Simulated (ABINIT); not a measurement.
Crystal: CaS (Oldhamite).

```
Ca S
1.0
     0.00000    2.84300    2.84300
     2.84300    0.00000    2.84300
     2.84300    2.84300    0.00000
Ca S
1 1
Direct
  0.00000 0.00000 0.00000
  0.50000 0.50000 0.50000
```

Base run:

| Quantity | Value |
| --- | --- |
| Program | ABINIT 10.8.3 (patched build) |
| Functional | PBEsol |
| Potentials or basis | SPMS NC PBE v1.0 |
| Cutoff | 490 eV |
| k mesh | 6 × 6 × 6 |
| Occupations | fixed |
| Spin | no spin polarisation |

Its results: band gap on the k mesh 2.22 eV, indirect (least direct gap 3.05 eV); pressure -1.7 GPa.

Problem. The run is repeated on the same cell with these changes: functional from PBEsol to PBE0. What comes out?

Solution. Band gap on the k mesh 4.08 eV, indirect (least direct gap 5.01 eV); pressure 0.1 GPa.

PBE0 gives the wider gap, since exact exchange removes part of the self-interaction.

Caveats: the potentials were made for another functional, which shifts forces and pressure.

A k mesh can miss the band edges.

Wall time of the runs with 2 atoms in the input: PBEsol single point, 1.5 s; PBE0 single point, 17 min. They ran on 8 MPI ranks of Arm Neoverse V1. Launch command: `mpirun --bind-to none -np 8 abinit run.abi > log 2>&1`. This isn't a like-for-like benchmark. The hosts were shared, so the times are rough.
